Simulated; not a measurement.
Relaxation: MgSnB₂O₆

The command:

```bash
dft run input.yaml --threads 2 --pin off --max-ram 3584MiB --backend cpu --events-out ev --progress --plain --runs-dir out
```

input.yaml:

```yaml
crystal:
  lattice:
    - [2.342238, 4.056873, 0.0]
    - [-2.342238, 4.056873, 0.0]
    - [-2.342238, 1.352288, 4.952855]
  atoms:
    - { symbol: Sn, position: [0.5, 0.0, 0.5] }
    - { symbol: B, position: [0.27, 0.46, 0.81] }
    - { symbol: B, position: [0.73, 0.54, 0.19] }
    - { symbol: O, position: [0.524, 0.243, 0.735] }
    - { symbol: O, position: [0.233, 0.789, 0.735] }
    - { symbol: O, position: [0.978, 0.498, 0.735] }
    - { symbol: O, position: [0.476, 0.757, 0.265] }
    - { symbol: O, position: [0.767, 0.211, 0.265] }
    - { symbol: O, position: [0.022, 0.502, 0.265] }
    - { symbol: Mg, position: [0.0, 0.0, 0.0] }
  symmetry: { tolerance: 0.0003 }
kpoints:
  mp_grid: { grid: [5, 5, 5], shift: [0, 0, 0] }
magnetization:
  spin_polarized: false
scf:
  occupations: { method: fermi_dirac, width: 0.0128 }
  lower_state_search: "off"
hamiltonian:
  pseudopotentials: { kind: paw }
  xc: pbe
basis:
  ecutwfc: 420
  fft_grid_basis: typed
relax:
  max_steps: 60
  cell: { p_target: 0.0 }
output:
  forces: true
  stress: true
  eigenvalues: true
  bader: true
  populations: true
  elf: true
  write_potential: true
  volumetric_format: npy
  dos:
    e_range: [-12, 8]
    de: 0.05
    projected: { site_lists: { B: [B], Mg: [Mg], O: [O], Sn: [Sn] } }
checkpoint:
  read: saved_state
```

Origin of the cell: a database entry, scaled a little.

The saved state is a converged single point of the same cell.

Steps («new basis» is an SCF on plane waves selected anew at the same cell):

```csv
step,ΔF (meV/atom),max force component (eV/Å),P (GPa),volume (Å³),SCF iterations,step was
1,0.0,4.474,16.46,94.13,5,accepted
2,-302.8,2.015,-1.38,98.49,7,accepted
3,-326.2,0.664,-0.89,99.13,6,accepted
4,-330.5,0.034,0.66,98.64,6,accepted
5,-330.5,0.019,0.24,98.88,4,accepted
6,-330.4,0.009,0.09,98.99,4,accepted
7,-330.4,0.018,0.03,99.01,5,rejected
8,-330.4,0.003,0.03,99.03,7,accepted
9,-333.6,0.002,0.56,99.03,6,new basis
10,-333.5,0.001,0.01,99.45,4,accepted
11,-333.8,0.001,0.03,99.45,5,new basis
12,-333.7,0.000,0.00,99.48,4,accepted
13,-333.7,0.000,0.00,99.48,4,new basis
```

Step 1, with forces in eV/Å:

```xyz
10
Lattice="2.342 4.057 0.000 -2.342 4.057 0.000 -2.342 1.352 4.953" Properties=species:S:1:pos:R:3:forces:R:3 pbc="T T T" step=1
Sn    0.000    2.705    2.476    0.000    0.000    0.000
B    -2.342    4.057    4.012    0.000    0.000   -4.149
B     0.000    5.409    0.941    0.000    0.000    4.149
O    -1.063    4.106    3.640    4.474   -0.095    1.650
O    -3.024    5.140    3.640   -2.155    3.923    1.650
O    -0.597    6.982    3.640   -2.320   -3.827    1.650
O    -1.279    5.360    1.313   -4.474    0.095   -1.650
O     0.682    4.326    1.313    2.155   -3.923   -1.650
O    -1.745    2.484    1.313    2.320    3.827   -1.650
Mg    0.000    0.000    0.000    0.000    0.000    0.000
```

Step 2, with forces in eV/Å:

```xyz
10
Lattice="2.387 4.135 0.000 -2.387 4.135 0.000 -2.387 1.378 4.988" Properties=species:S:1:pos:R:3:forces:R:3 pbc="T T T" step=2
Sn    0.000    2.757    2.494    0.000    0.000    0.000
B    -2.387    4.135    3.846    0.000    0.000   -2.015
B     0.000    5.514    1.142    0.000    0.000    2.015
O    -0.999    4.130    3.725   -0.168    0.009    0.559
O    -3.078    5.340    3.725    0.076   -0.150    0.559
O    -0.698    7.070    3.725    0.092    0.141    0.559
O    -1.388    5.518    1.263    0.168   -0.009   -0.559
O     0.690    4.309    1.263   -0.076    0.150   -0.559
O    -1.689    2.578    1.263   -0.092   -0.141   -0.559
Mg    0.000    0.000    0.000    0.000    0.000    0.000
```

Step 3, with forces in eV/Å:

```xyz
10
Lattice="2.378 4.120 0.000 -2.378 4.120 0.000 -2.378 1.373 5.058" Properties=species:S:1:pos:R:3:forces:R:3 pbc="T T T" step=3
Sn    0.000    2.746    2.529    0.000    0.000    0.000
B    -2.378    4.120    3.718    0.000    0.000    0.664
B     0.000    5.493    1.340    0.000    0.000   -0.664
O    -0.985    4.106    3.774   -0.438    0.064   -0.219
O    -3.063    5.333    3.774    0.164   -0.411   -0.219
O    -0.709    7.039    3.774    0.274    0.347   -0.219
O    -1.393    5.507    1.284    0.438   -0.064    0.219
O     0.685    4.279    1.284   -0.164    0.411    0.219
O    -1.670    2.573    1.284   -0.274   -0.347    0.219
Mg    0.000    0.000    0.000    0.000    0.000    0.000
```

Step 4, with forces in eV/Å:

```xyz
10
Lattice="2.381 4.124 0.000 -2.381 4.124 0.000 -2.381 1.375 5.024" Properties=species:S:1:pos:R:3:forces:R:3 pbc="T T T" step=4
Sn    0.000    2.749    2.512    0.000    0.000    0.000
B    -2.381    4.124    3.734    0.000    0.000   -0.034
B     0.000    5.498    1.290    0.000    0.000    0.034
O    -0.997    4.116    3.744    0.032    0.013    0.025
O    -3.066    5.326    3.744   -0.027    0.022    0.025
O    -0.698    7.052    3.744   -0.005   -0.034    0.025
O    -1.384    5.505    1.280   -0.032   -0.013   -0.025
O     0.686    4.296    1.280    0.027   -0.022   -0.025
O    -1.683    2.569    1.280    0.005    0.034   -0.025
Mg    0.000    0.000    0.000    0.000    0.000    0.000
```

Step 5, with forces in eV/Å:

```xyz
10
Lattice="2.380 4.122 0.000 -2.380 4.122 0.000 -2.380 1.374 5.041" Properties=species:S:1:pos:R:3:forces:R:3 pbc="T T T" step=5
Sn    0.000    2.748    2.520    0.000    0.000    0.000
B    -2.380    4.122    3.745    0.000    0.000   -0.006
B     0.000    5.496    1.296    0.000    0.000    0.006
O    -0.995    4.115    3.757   -0.017    0.007    0.007
O    -3.066    5.325    3.757    0.003   -0.019    0.007
O    -0.698    7.047    3.757    0.015    0.012    0.007
O    -1.385    5.502    1.284    0.017   -0.007   -0.007
O     0.687    4.293    1.284   -0.003    0.019   -0.007
O    -1.681    2.570    1.284   -0.015   -0.012   -0.007
Mg    0.000    0.000    0.000    0.000    0.000    0.000
```

Step 9, with forces in eV/Å:

```xyz
10
Lattice="2.380 4.123 0.000 -2.380 4.123 0.000 -2.380 1.374 5.045" Properties=species:S:1:pos:R:3:forces:R:3 pbc="T T T" step=9
Sn    0.000    2.749    2.523    0.000    0.000    0.000
B    -2.380    4.123    3.747    0.000    0.000    0.000
B     0.000    5.498    1.298    0.000    0.000    0.000
O    -0.995    4.116    3.760   -0.002    0.001    0.000
O    -3.067    5.326    3.760    0.000   -0.002    0.000
O    -0.698    7.050    3.760    0.002    0.001    0.000
O    -1.385    5.504    1.285    0.002   -0.001    0.000
O     0.687    4.295    1.285    0.000    0.002    0.000
O    -1.682    2.570    1.285   -0.002   -0.001    0.000
Mg    0.000    0.000    0.000    0.000    0.000    0.000
```

Step 13, with forces in eV/Å:

```xyz
10
Lattice="2.382 4.126 0.000 -2.382 4.126 0.000 -2.382 1.375 5.060" Properties=species:S:1:pos:R:3:forces:R:3 pbc="T T T" step=13
Sn    0.000    2.751    2.530    0.000    0.000    0.000
B    -2.382    4.126    3.757    0.000    0.000    0.000
B     0.000    5.502    1.304    0.000    0.000    0.000
O    -0.997    4.119    3.770    0.000    0.000    0.000
O    -3.068    5.330    3.770    0.000    0.000    0.000
O    -0.699    7.056    3.770    0.000    0.000    0.000
O    -1.386    5.509    1.291    0.000    0.000    0.000
O     0.686    4.298    1.291    0.000    0.000    0.000
O    -1.683    2.572    1.291    0.000    0.000    0.000
Mg    0.000    0.000    0.000    0.000    0.000    0.000
```

* Free energy lowered by: 333.7 meV/atom
* Volume change: 5.69 %
* Final pressure: 0.00 GPa
* Relaxation steps listed: 13
* Formation energy (elements under the same functional, gases as molecules, uncorrected): -2.279 eV/atom

Caveats: the database entry stands far from equilibrium and may be faulty; the relaxation held the start's symmetry, so the end may be a saddle point.

It ran for 48 s on 2 threads of Intel(R) Xeon(R) 6975P-C (Granite Rapids), on a shared host, peak memory 0.58 GiB, from a saved density.
